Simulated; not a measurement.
## V₄GeS₈, one structure, two calculations

Cell: a computed structure from the Materials Project (it need not be an observed phase).

```
V Ge S
1.0
    -3.40605    3.47276    4.81718
     3.40605   -3.47276    4.81718
     3.40605    3.47276   -4.81718
V Ge S
4 1 8
Direct
  0.39461 0.60354 0.79107
  0.81246 0.60354 0.20893
  0.39503 0.20060 0.80558
  0.39503 0.58945 0.19442
  0.99435 0.99435 0.00000
  0.62870 0.37506 0.74637
  0.62870 0.88233 0.25363
  0.13438 0.86284 0.72845
  0.13438 0.40593 0.27155
  0.10795 0.36904 0.73891
  0.63013 0.36904 0.26109
  0.58803 0.86310 0.72493
  0.13817 0.86310 0.27507
```

Sites (sets of like atoms) are named by element and the number of their first atom in this list.

First run. All values are calculated (DFT, PBE, plane waves and PAW, scalar-relativistic, 420 eV cutoff, Γ-centred 6×6×6 k-points, Fermi–Dirac smearing 0.02 eV), not measured.

```
site  atom  V_zz (10²¹ V/m²)     η
  V1     1             -1.83  0.32
  V3     3              3.36  0.55
  Ge     5             -0.86  0.61
  S6     6             -1.63  0.16
  S8     8             13.22  0.00
 S10    10             -1.58  0.87
 S12    12             13.76  0.00
```

Second run. The same atoms and settings, except that the mesh is 7×7×7 and the Fermi–Dirac smearing is 0.05 eV.

Task: Given the first result, estimate the second.

Result: 

```
site  atom   V_zz     η  change of V_zz
  V1     1  -1.67  0.49           +0.16
  V3     3   3.37  0.57           +0.01
  Ge     5  -0.80  0.58           +0.06
  S6     6  -1.72  0.16           -0.09
  S8     8  13.21  0.00           -0.01
 S10    10  -1.65  0.86           -0.07
 S12    12  13.79  0.00           +0.03
```

The largest change of V_zz is on V1, from -1.83 to -1.67. Where |V_zz| stays above 0.1, η moves most on V1, from 0.32 to 0.49.

The largest force is 0.3 eV/Å, so the atoms aren't at the calculated equilibrium and relaxing them would move these values. The run isn't spin-polarised; if V carries unpaired electrons in the real compound, its values differ. Semilocal functionals make gaps too small and can close them, so the real compound need not be a metal.

Cost: of two timed runs behind this (inputs of 13 atoms), the shorter took 92 s of wall time and the longer 2.3 min, on one thread of Intel Xeon Platinum 8259CL (Skylake/Cascade Lake). Launch command: `dft run input.yaml --threads 1 --pin off --max-ram 2560MiB --backend cpu --events-out ev --progress --plain --runs-dir out`. The hosts were shared with other jobs. The program was a development build.
